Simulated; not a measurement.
Here is a calculation.

input

```
crystal:
  lattice:
    - [0.0, 2.9689276942, 2.9689276942]
    - [2.9689276942, 0.0, 2.9689276942]
    - [2.9689276942, 2.9689276942, 0.0]
  atoms:
    - { symbol: Se, position: [0.75, 0.75, 0.75] }
    - { symbol: Mg, position: [0.0, 0.0, 0.0] }
hamiltonian:
  xc: { exchange: pbesol, correlation: pbesol, exx: { coeff: 0.25 } }
  pseudopotentials: { kind: paw }
kpoints:
  mp_grid: { grid: [4, 4, 4] }
  band_path:
    path:
      - [[0.0, 0.0, 0.0], [0.5, 0.0, 0.5], [0.5, 0.25, 0.75], [0.375, 0.375, 0.75], [0.0, 0.0, 0.0], [0.5, 0.5, 0.5], [0.625, 0.25, 0.625], [0.5, 0.25, 0.75], [0.5, 0.5, 0.5], [0.375, 0.375, 0.75]]
      - [[0.625, 0.25, 0.625], [0.5, 0.0, 0.5]]
    npoints: 4
scf:
  occupations: { method: fermi_dirac, width: 0.05 }
  n_extra_bands: 6
output:
  forces: true
  stress: true
  eigenvalues: true
  fatbands: false
```

(1) What does it give for the pressure?

(2) Predict the band gap on the k mesh.

(3) What does it give for the band gap along the path?

## Answers

(1) -0.5 GPa.

(2) 4.19 eV, direct.

(3) 4.19 eV, direct.

Caveat: the k mesh is coarse (spacing up to 0.46 Å⁻¹), so the values aren't converged, least of all with exact exchange; the PAW data sets come from PBE, with cores solved anew for the run's functional, which leaves a small shift of forces and pressure; the thresholds are loose for stress.

Time and hardware: the PBEsol0 band structure behind this (2 atoms in its input) needed 15 s of wall time on one NVIDIA H100 GPU, with 2 threads of AMD EPYC 7R13 (Zen 3). The host was shared, and the program was a development build.
